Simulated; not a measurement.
# CdSe (Cadmoselite): the effect of functional

The system is CdSe (Cadmoselite).

```xyz
4
Lattice="4.3000 0.0000 0.0000 -2.1500 3.7239 0.0000 0.0000 0.0000 7.0200" Properties=species:S:1:pos:R:3 pbc="T T T"
Cd    2.1500    1.2413    3.5100
Cd    0.0000    2.4826    0.0000
Se    2.1500    1.2413    6.2127
Se    0.0000    2.4826    2.7027
```

Alike in all runs:

```yaml
Program: an electronic-structure code
Task: band structure
Potentials_or_basis: all-electron LAPW, scalar-relativistic
Cutoff: 257 eV (chosen from the basis error)
Basis_error_allowed: 0.002 eV/atom
k_mesh: 7 × 7 × 4
Occupations: fermi-dirac, width 0.05 eV
Spin: no spin polarisation
```

```tsv
functional	gap on the mesh (eV)	pressure (GPa)	largest force (eV/Å)
LDA	0.43	-1.8	0.25
PBEsol	?	?	?
r2SCAN	1.20	1.6	0.28
```

Problem. What does the run with functional PBEsol give?

Solution. gap on the mesh 0.58 eV; pressure 0.2 GPa; largest force 0.27 eV/Å.

Wall-clock times with 4 atoms in the input: LDA band structure, 50 s; PBEsol band structure, 51 s; r2SCAN band structure, 58 s. They ran on 2 threads of Arm Neoverse V2. This isn't a like-for-like benchmark. The hosts were shared, so the times are rough. The program was a development build.
